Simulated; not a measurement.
## Bi2Se3: stiffness from a series of strains

```xyz
5
Lattice="2.0715 1.1960 9.5453 -2.0715 1.1960 9.5453 0.0000 -2.3920 9.5453" Properties=species:S:1:pos:R:3 pbc="T T T"
Bi    0.0000    0.0000   11.4773
Bi    0.0000    0.0000   17.1587
Se    0.0000    0.0000    0.0000
Se    0.0000    0.0000    6.0622
Se    0.0000    0.0000   22.5738
```

Atoms are numbered in the order listed.

The conventional cell has a = 4.143 Å, b = 4.143 Å, c = 28.636 Å, α = 90.00°, β = 90.00°, γ = 120.00°. Bi (atom 1) has 6 Se at 2.85 to 3.07 Å as nearest neighbours. Around Se (atom 3) lie 6 Bi at 3.07 Å. Se (atom 4) is surrounded by 3 Bi at 2.85 Å.

The cell is COD entry 9011965, as deposited and not checked against the literature; nothing was relaxed.

No spin–orbit coupling, which matters for the heavy atoms here.

Method: DFT, PBE, all-electron LAPW, scalar-relativistic.

Numerical set-up: a Γ-centred 6×6×6 k mesh, Fermi–Dirac smearing of 0.03 eV, basis error target 0.5 meV/atom, no spin polarisation.

The strain is applied along the Cartesian axes of the cell as listed (the other components stay zero). Fractional coordinates are held (clamped ions).

σ is the change of stress from the unstrained cell, whose pressure is 2.53 GPa (positive in compression); in σ tension is positive, so slopes are stress–strain coefficients at that pressure.

Only quantities that a quadratic follows smoothly over the whole series are listed; rougher ones are left out.

| εxx = εyy | σzz (GPa) | σxx (GPa) |
| --- | --- | --- |
| -0.0300 | -3.84 | -5.14 |
| -0.0200 | -2.42 | -3.28 |
| -0.0100 | -1.15 | -1.57 |
| 0.0000 | 0.00 | 0.00 |
| 0.0100 | 1.03 | 1.44 |
| 0.0300 | 2.78 | 3.95 |

Q: Fit the series and read off the stiffness at zero strain.

A: Least-squares fits y = p0 + p1 x + p2 x² to the rows give σzz (GPa): p1 = 110, p2 = -590; σxx (GPa): p1 = 151, p2 = -660. So C13 + C23 = 110 GPa and C11 + C12 = 151 GPa, for these axes.

Q: One run, at εxx = εyy = 0.0200, is withheld. Predict its row.

A: The fits give 1.97, 2.76; the run gave 1.95, 2.75.

Cost: 7 timed runs behind this (inputs of 5 atoms) needed 63 s to 2.4 min of wall time each (median 77 s), on 2 threads of various Arm Neoverse and Intel Xeon processors. Launch command: `dft run input.yaml --threads 2 --pin off --max-ram 6144MiB --backend cpu --events-out ev --progress --plain --runs-dir out`. The hosts were shared with other jobs. The program was a development build.
